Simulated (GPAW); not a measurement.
AgAu:

```xyz
2
Lattice="2.9352 0.0000 0.0000 -1.4676 2.5419 0.0000 0.0000 0.0000 4.6969" Properties=species:S:1:pos:R:3 pbc="T T T"
Au    1.4676    0.8473    0.0000
Ag    0.0000    0.0000    2.3485
```

The cell comes from a database or a generator and needn't be the stable form of this composition.

* Program: GPAW 26.7.0
* Task: relaxation of cell and atoms
* Functional: PBEsol
* Potentials or basis: PAW data sets generated in the run's folder for this functional
* Cutoff: 600 eV
* Basis: pw
* k mesh: 8 × 8 × 4
* Occupations: fermi-dirac, width 0.05 eV
* Spin: no spin polarisation

At the start: pressure -3.6 GPa; volume 17.52 Å³/atom.

Problem. Where does the relaxation end?

Solution. Over 3 steps the energy falls by 5.3 meV/atom and the volume is 17.01 Å³/atom (-2.9 %); space group P-6m2 (No. 187, to 0.05 Å).

Step by step:
```csv
step,energy change (eV),largest force (eV/Å),pressure (GPa),volume (Å³)
1,0.0000,0.0000,-3.62,35.04
2,-0.0055,0.0000,-2.60,34.75
3,-0.0107,0.0000,0.13,34.03
```

Final structure:
```yaml
crystal:
  lattice:
    - [2.90678, 0.00000, 0.00000]
    - [-1.45339, 2.51735, 0.00000]
    - [0.00000, 0.00000, 4.65032]
  atoms:
    - { symbol: Au, position: [0.66667, 0.33333, 0.00000] }
    - { symbol: Ag, position: [0.00000, 0.00000, 0.50000] }
```

Caveat: with these Cu and Au data sets, volumes or pressures lay over 1.5 % or 2 GPa off other programs in two to four cells of ten; the real-space grid changes only in steps as the cell moves.

The PBEsol cell relaxation behind this (2 atoms in its input) took 39 s of wall time on one thread of Intel Xeon 6975P-C (Granite Rapids). The host was shared with other jobs.
